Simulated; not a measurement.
# MoS2 (P6_3/mmc): a series of runs, part 2 of 2

**3. Single point, PBE, 16.79 Å³/atom (volume scaled by 0.94)**

Contents of input.yaml:

```yaml
crystal:
  lattice:
    - [3.1043083785, 0.0, 0.0]
    - [-1.5521541893, 2.688409917, 0.0]
    - [0.0, 0.0, 12.0724192038]
  atoms:
    - { symbol: Mo, position: [0.6666666667, 0.3333333333, 0.75] }
    - { symbol: Mo, position: [0.3333333333, 0.6666666667, 0.25] }
    - { symbol: S, position: [0.6666666667, 0.3333333333, 0.377] }
    - { symbol: S, position: [0.3333333333, 0.6666666667, 0.877] }
    - { symbol: S, position: [0.6666666667, 0.3333333333, 0.123] }
    - { symbol: S, position: [0.3333333333, 0.6666666667, 0.623] }
hamiltonian:
  xc: pbe
  pseudopotentials: { kind: paw, core: small }
kpoints:
  mp_grid: { grid: [10, 10, 3] }
scf:
  occupations: { method: fermi_dirac, width: 0.05 }
output:
  forces: true
  stress: true
  eigenvalues: true
  write_density: true
  write_potential: true
  elf: true
  volumetric_format: npy
```

Potentials or basis: built-in PAW.

The run is started by

```
> dft run input.yaml --threads 2 --pin off --max-ram 5120MiB --backend cpu --events-out ev --progress --plain --runs-dir out
```

What it wrote:

```text
Warning: of Mo the run reads no dataset of the core that `hamiltonian.pseudopotentials.core` asks for: this build lists none beside the file that it uses, or the input names that file
Warning: RAYON_NUM_THREADS=2 ignored (pool sized by the plan → 2); use --threads N
Engine: dft, aarch64-unknown-linux-gnu
Pseudopotentials: kind: paw
Pseudopotential: Mo, paw, valence charge 14, recommended cutoff 420 eV (normal), Mo.paw
Pseudopotential: S, paw, valence charge 6, recommended cutoff 420 eV (normal), S.paw
Functional definition: PBE
  parameter kappa = 0.804
  parameter beta = 0.06672455060314922
  exchange = pbe_x(kappa = kappa, mu = beta*pi^2/3)
  correlation = pbe_c(beta = beta)
Crystal: 6 atoms, lattice volume = 100.752 Å³
Basis set: ecut = 420 eV, 1973 PW (Γ), exchange–correlation on 48×48×162 points (8 copies of the dense FFT grid, shifted against one another)
Bands: 32, of which v1, the nominal top of the filled ones, is band 26 counted from 1 (25 counted from 0)
Symmetry: 24 space group operations
Space group: P63/mmc (ITA 194), of the structure as read, at distance tolerance 4.7e-5 Å
k-points: 28 of 300
Non-local potential: Mo, projectors of the file, l = 0: 3, l = 1: 2, l = 2: 2, l = 3: 1
Non-local potential: S, projectors of the file, l = 0: 2, l = 1: 2, l = 2: 2
PAW form: soft (Blöchl's): semilocal exchange-correlation on the pseudo side does not see the compensation charge
PAW one-centre angular grid: Mo, 590 points (default); XC on 64 Gauss nodes
PAW one-centre angular grid: S, 110 points (default); XC on 64 Gauss nodes
Initial density: superposition of atomic densities (neutral atoms: chi_scale 0, normalization atom), corrected by the library's trained network
Initial wavefunctions: pseudopotential atomic-orbital guess
Functional: x = pbe(κ = 0.804, μ = 0.2195149727645171), c = pbe(β = 0.06672455060314922)
SCF iter   1: F=—  HF=-13525.245649 eV  |F-HF|=—  |Δ(HF+E_count)|=         —  Δρ=6.01e-3  dr2=8.46e-3  ethr=1.77e-3  ⟨swp⟩=7.0  Hψ=4024  notcnv=0
preconditioner: auto → Resta (q_TF=auto, 2.444 Å⁻¹)  ε∞=8.5  [insulator: Δε(μ)=0.865 eV  Ē_g=8.116 eV  σ=0.050 eV  W_gap=1.00  n_scr=26 (ndim 8)  ℏωp=22.2 eV  f_vac=0.011  D(μ)=0.00/eV (n_scr^D=0)  ε∞_Penn≈8.5]
SCF iter   2: F=—  HF=-13525.252365 eV  |F-HF|=—  |Δ(HF+E_count)|=   6.72e-3  Δρ=3.41e-3  dr2=2.65e-3  ethr=1.63e-5  ⟨swp⟩=2.0  Hψ=1639  notcnv=0
SCF iter   3: F=—  HF=-13525.257064 eV  |F-HF|=—  |Δ(HF+E_count)|=   4.70e-3  Δρ=3.15e-4  dr2=2.22e-4  ethr=5.10e-6  ⟨swp⟩=2.0  Hψ=1327  notcnv=0
SCF iter   4: F=—  HF=-13525.257055 eV  |F-HF|=—  |Δ(HF+E_count)|=   8.44e-6  Δρ=1.15e-4  dr2=1.08e-5  ethr=4.27e-7  ⟨swp⟩=2.0  Hψ=1143  notcnv=0
SCF iter   5: F=—  HF=-13525.257083 eV  |F-HF|=—  |Δ(HF+E_count)|=   2.82e-5  Δρ=5.43e-5  dr2=3.80e-6  ethr=2.08e-8  ⟨swp⟩=2.0  Hψ=1347  notcnv=0
SCF iter   6: F=—  HF=-13525.257085 eV  |F-HF|=—  |Δ(HF+E_count)|=   1.48e-6  Δρ=1.16e-5  dr2=1.17e-7  ethr=7.32e-9  ⟨swp⟩=2.0  Hψ=1272  notcnv=0
SCF iter   7: F=-13525.257085 eV  HF=-13525.257085 eV  |F-HF|=3.35e-9  |Δ(HF+E_count)|=   1.30e-7  Δρ=2.51e-6  dr2=8.36e-9  ethr=1.92e-10  ⟨swp⟩=10.1  Hψ=6063  notcnv=0
SCF 1 converged in 7 iterations: F = -13525.257085 eV  dr2 = 8.36e-9
SCF converged after 7 iterations
Free energy (F): -13525.257085 eV
Harris-Foulkes:  -13525.257085 eV  (|F-HF|=3.35e-9)
Internal energy: -13525.257081 eV  (E = F + TS)
E sigma→0 (E₀):  -13525.257083 eV
Entropy (-TS):   -0.000004 eV (-0.001 meV/atom)
Fermi energy:    12.383909 eV
--- Per-component energies (eV) ---
  E_band       = -266.038955
  E_kinetic    = 1323.531933
  E_local      = -3842.109548  (includes V_loc(G=0)·N_el)
  E_nonlocal   = 399.224638
  E_hartree    = 1488.302463
  E_xc         = -761.187623
  E_vxc        = -815.653141  (∫ρ·V_xc dr)
  E_paw        = -8803.841098  (= ΣΔE_a)
  E_vpaw       = -307.634836  (= ΣTr[D̂ρ^β])
  E_aug_tail   = 0.000076  (compensation charges beyond the density's cutoff)
  E_ewald      = -3329.177923
  E_smearing   = -0.000004  (= −TS)
  E_closure    = 0.000000  (closes the sum)
  Σ components = -13525.257085   (vs F -13525.257085, Δ=0.00e0)
--- Forces (eV/Å), atoms counted from 1 ---
  atom   1  Mo    -0.00000000     0.00000000     0.00000000
  atom   2  Mo     0.00000000    -0.00000000     0.00000000
  atom   3  S     -0.00000000    -0.00000000     1.00679917
  atom   4  S      0.00000000     0.00000000     1.00679917
  atom   5  S     -0.00000000    -0.00000000    -1.00679917
  atom   6  S      0.00000000     0.00000000    -1.00679917
  max |Σ_I F_I| component: 3.93e-17 eV/Å
--- Stress (GPa, compression-positive) ---
       12.216747      -0.000000       0.000000
       -0.000000      12.216747       0.000000
        0.000000       0.000000      13.805230
  P = ⅓ Tr σ = 12.7462 GPa (127.462 kbar)
--- Band table (eV; the first three rows and the last of 28) ---
  k-point 0: bands = ["-49.5407", "-49.5407", "-23.7530", "-23.7529", "-23.4552", "-23.4552", "-23.4552", "-23.4552", "-3.4398", "-3.1382", "-2.0867", "-1.5719", "4.6499", "5.7693", "8.2281", "8.4239", "8.4239", "8.4368", "8.4368", "9.6270", "9.6270", "9.6769", "9.6769", "10.6284", "10.7555", "12.0006", "14.1769", "14.1769", "14.2026", "14.2026", "14.4149", "14.4149"]
  k-point 1: bands = ["-49.5407", "-49.5407", "-23.7530", "-23.7529", "-23.4552", "-23.4552", "-23.4552", "-23.4552", "-3.3797", "-3.2335", "-1.9410", "-1.6885", "4.8754", "5.4123", "8.4271", "8.4271", "8.4335", "8.4335", "8.7311", "9.6395", "9.6395", "9.6644", "9.6644", "9.7143", "11.4385", "11.8665", "14.1782", "14.1782", "14.1890", "14.1890", "14.4718", "14.4718"]
  k-point 2: bands = ["-49.5357", "-49.5357", "-23.7432", "-23.7431", "-23.5037", "-23.5037", "-23.4661", "-23.4660", "-3.2737", "-2.9740", "-2.0122", "-1.5200", "4.8311", "5.9426", "7.9028", "8.0837", "8.1093", "8.5931", "8.6143", "9.0650", "9.3715", "9.4285", "9.8031", "10.6487", "10.9396", "11.6813", "14.0160", "14.0849", "14.0974", "14.2104", "14.2739", "14.4304"]
  k-point 27: bands = ["-49.4818", "-49.4818", "-23.8469", "-23.8469", "-23.7365", "-23.7365", "-23.6384", "-23.6384", "-0.9241", "-0.9148", "-0.8628", "-0.8550", "5.4023", "5.4845", "5.9800", "6.0709", "7.0857", "7.1347", "7.3809", "7.4540", "8.1225", "8.3124", "9.0069", "9.2301", "10.9951", "11.0874", "13.1928", "13.2361", "14.0580", "14.5690", "14.9074", "14.9849"]
```

Run time: 3.5 s. Hardware: 2 threads of Arm Neoverse V1, shared host; peak memory 0.4 GiB.

Results:

```yaml
Free_energy: -13525.2571 eV
Pressure: 12.7 GPa
Largest_force: 1.007 eV/Å
Band_gap_on_the_k_mesh: 0.86 eV, indirect (least direct gap 2.03 eV)
```

Caveat: odd divisions of the mesh miss points on the zone boundary, where band edges often lie, so the gap on the mesh can be too wide; this functional lacks dispersion, which binds the layers, so the pressure and a relaxed spacing across them are unreliable; forces of over 1 eV/Å show positions far from the minimum, so gaps and moduli don't describe the material at rest.

**4. Single point, PBE, 17.15 Å³/atom (volume scaled by 0.96)**

Changes to input.yaml since step 3:

```diff
@@ -2,5 +2,5 @@
   lattice:
-    - [3.1043083785, 0.0, 0.0]
-    - [-1.5521541893, 2.688409917, 0.0]
-    - [0.0, 0.0, 12.0724192038]
+    - [3.1261704254, 0.0, 0.0]
+    - [-1.5630852127, 2.707343005, 0.0]
+    - [0.0, 0.0, 12.1574390416]
   atoms:
```

The run is started by

```
> dft run input.yaml --threads 2 --pin off --max-ram 5120MiB --backend cpu --events-out ev --progress --plain --runs-dir out
```

It took 3.5 s on 2 threads of Arm Neoverse V1, shared host; peak memory 0.4 GiB.

It converged, with:

- Free energy: -13525.4006 eV
- Pressure: 8.8 GPa
- Largest force: 0.621 eV/Å
- Band gap on the k mesh: 0.89 eV, indirect (least direct gap 1.97 eV)

Caveat: odd divisions of the mesh miss points on the zone boundary, where band edges often lie, so the gap on the mesh can be too wide; this functional lacks dispersion, which binds the layers, so the pressure and a relaxed spacing across them are unreliable.

**5. Single point, PBE, 17.51 Å³/atom (volume scaled by 0.98)**

Changes to input.yaml since step 4:

```diff
@@ -2,5 +2,5 @@
   lattice:
-    - [3.1261704254, 0.0, 0.0]
-    - [-1.5630852127, 2.707343005, 0.0]
-    - [0.0, 0.0, 12.1574390416]
+    - [3.1477309028, 0.0, 0.0]
+    - [-1.5738654514, 2.7260149261, 0.0]
+    - [0.0, 0.0, 12.2412860984]
   atoms:
@@ -23,5 +23 @@
   eigenvalues: true
-  write_density: true
-  write_potential: true
-  elf: true
-  volumetric_format: npy
```

The run is started by

```
> dft run input.yaml --threads 2 --pin off --max-ram 5120MiB --backend cpu --events-out ev --progress --plain --runs-dir out
```

Wall time 2.6 s (2 threads of Arm Neoverse V1, shared host); peak memory 0.4 GiB.

The run converged. Its results:

```
Free energy            : -13525.4936 eV
Pressure               : 5.2 GPa
Largest force          : 0.264 eV/Å
Band gap on the k mesh : 0.91 eV, indirect (least direct gap 1.92 eV)
```

Caveat: odd divisions of the mesh miss points on the zone boundary, where band edges often lie, so the gap on the mesh can be too wide; this functional lacks dispersion, which binds the layers, so the pressure and a relaxed spacing across them are unreliable.

**6. Single point, PBE, 17.86 Å³/atom**

Changes to input.yaml since step 5:

```diff
@@ -2,5 +2,5 @@
   lattice:
-    - [3.1477309028, 0.0, 0.0]
-    - [-1.5738654514, 2.7260149261, 0.0]
-    - [0.0, 0.0, 12.2412860984]
+    - [3.169, 0.0, 0.0]
+    - [-1.5845, 2.7444345046, 0.0]
+    - [0.0, 0.0, 12.324]
   atoms:
```

Potentials or basis: built-in PAW.

The run is started by

```
> dft run input.yaml --threads 2 --pin off --max-ram 5120MiB --backend cpu --events-out ev --progress --plain --runs-dir out
```

It took 2.6 s on 2 threads of Arm Neoverse V1, shared host; peak memory 0.4 GiB.

Results (log left out):

```
Free energy            : -13525.5413 eV
Pressure               : 2.0 GPa
Largest force          : 0.065 eV/Å
Band gap on the k mesh : 0.93 eV, indirect (least direct gap 1.87 eV)
```

Caveat: odd divisions of the mesh miss points on the zone boundary, where band edges often lie, so the gap on the mesh can be too wide; this functional lacks dispersion, which binds the layers, so the pressure and a relaxed spacing across them are unreliable.

**7. Single point, PBE, 18.22 Å³/atom (volume scaled by 1.02)**

Changes to input.yaml since step 6:

```diff
@@ -2,5 +2,5 @@
   lattice:
-    - [3.169, 0.0, 0.0]
-    - [-1.5845, 2.7444345046, 0.0]
-    - [0.0, 0.0, 12.324]
+    - [3.1899873666, 0.0, 0.0]
+    - [-1.5949936833, 2.7626100972, 0.0]
+    - [0.0, 0.0, 12.4056182726]
   atoms:
```

The run is started by

```
> dft run input.yaml --threads 2 --pin off --max-ram 5120MiB --backend cpu --events-out ev --progress --plain --runs-dir out
```

Wall time 2.6 s (2 threads of Arm Neoverse V1, shared host); peak memory 0.4 GiB.

The run converged. Its results:

```yaml
Free_energy: -13525.5482 eV
Pressure: -0.9 GPa
Largest_force: 0.370 eV/Å
Band_gap_on_the_k_mesh: 0.94 eV, indirect (least direct gap 1.82 eV)
```

Caveat: odd divisions of the mesh miss points on the zone boundary, where band edges often lie, so the gap on the mesh can be too wide; this functional lacks dispersion, which binds the layers, so the pressure and a relaxed spacing across them are unreliable.

**8. Single point, PBE, 18.58 Å³/atom (volume scaled by 1.04)**

Changes to input.yaml since step 7:

```diff
@@ -2,5 +2,5 @@
   lattice:
-    - [3.1899873666, 0.0, 0.0]
-    - [-1.5949936833, 2.7626100972, 0.0]
-    - [0.0, 0.0, 12.4056182726]
+    - [3.2107021507, 0.0, 0.0]
+    - [-1.6053510754, 2.7805496265, 0.0]
+    - [0.0, 0.0, 12.4861764927]
   atoms:
@@ -23 +23,5 @@
   eigenvalues: true
+  write_density: true
+  write_potential: true
+  elf: true
+  volumetric_format: npy
```

The run is started by

```
> dft run input.yaml --threads 2 --pin off --max-ram 5120MiB --backend cpu --events-out ev --progress --plain --runs-dir out
```

It took 3.6 s on 2 threads of Arm Neoverse V1, shared host; peak memory 0.41 GiB.

It converged, with:

```
Free energy            : -13525.5186 eV
Pressure               : -3.5 GPa
Largest force          : 0.652 eV/Å
Band gap on the k mesh : 0.96 eV, indirect (least direct gap 1.77 eV)
```

Caveat: odd divisions of the mesh miss points on the zone boundary, where band edges often lie, so the gap on the mesh can be too wide; this functional lacks dispersion, which binds the layers, so the pressure and a relaxed spacing across them are unreliable.

**9. Single point, PBE, 18.94 Å³/atom (volume scaled by 1.06)**

Changes to input.yaml since step 8:

```diff
@@ -2,5 +2,5 @@
   lattice:
-    - [3.2107021507, 0.0, 0.0]
-    - [-1.6053510754, 2.7805496265, 0.0]
-    - [0.0, 0.0, 12.4861764927]
+    - [3.2311530343, 0.0, 0.0]
+    - [-1.6155765171, 2.7982606112, 0.0]
+    - [0.0, 0.0, 12.5657084235]
   atoms:
@@ -23,5 +23 @@
   eigenvalues: true
-  write_density: true
-  write_potential: true
-  elf: true
-  volumetric_format: npy
```

Potentials or basis: built-in PAW.

The run is started by

```
> dft run input.yaml --threads 2 --pin off --max-ram 5120MiB --backend cpu --events-out ev --progress --plain --runs-dir out
```

It took 2.6 s on 2 threads of Arm Neoverse V1, shared host; peak memory 0.41 GiB.

The run converged. Its results:

```
Free energy            : -13525.4561 eV
Pressure               : -5.8 GPa
Largest force          : 0.913 eV/Å
Band gap on the k mesh : 0.97 eV, indirect (least direct gap 1.73 eV)
```

Caveat: odd divisions of the mesh miss points on the zone boundary, where band edges often lie, so the gap on the mesh can be too wide; this functional lacks dispersion, which binds the layers, so the pressure and a relaxed spacing across them are unreliable.

**10. Equation of state, PBE**

Potentials or basis: built-in PAW small core.

No new run: the results of the series are fitted here.

What came out:

* Equilibrium volume: 18.11 Å³/atom
* Bulk modulus at fixed shape and positions: 143 GPa
* Pressure derivative of the bulk modulus: 4.4

Energy against volume, from the lowest point:
| volume (Å³/atom) | energy (meV/atom) |
| --- | --- |
| 16.792 | 48.53 |
| 17.149 | 24.61 |
| 17.507 | 9.11 |
| 17.864 | 1.16 |
| 18.221 | 0.00 |
| 18.578 | 4.94 |
| 18.936 | 15.35 |

Caveat: the cell was scaled at fixed shape and fractional positions, which overstates the stiffness of a crystal with free parameters, most of all of layers and chains; this functional lacks dispersion, which binds the layers, so the pressure and a relaxed spacing across them are unreliable.

**11. Against experiment**

Step 2. Measured gap of MoS2: 1.3 eV (indirect; 300 K; “Multiwavelength excitation Raman Scattering Analysis of bulk and 2 dimensional MoS2: Vibrational properties of atomically thin MoS2 layers”, 2015, arxiv:1506.03228). This calculation gives 0.98 eV (-0.32 eV). The value is that of r2SCAN, without temperature or zero-point motion.
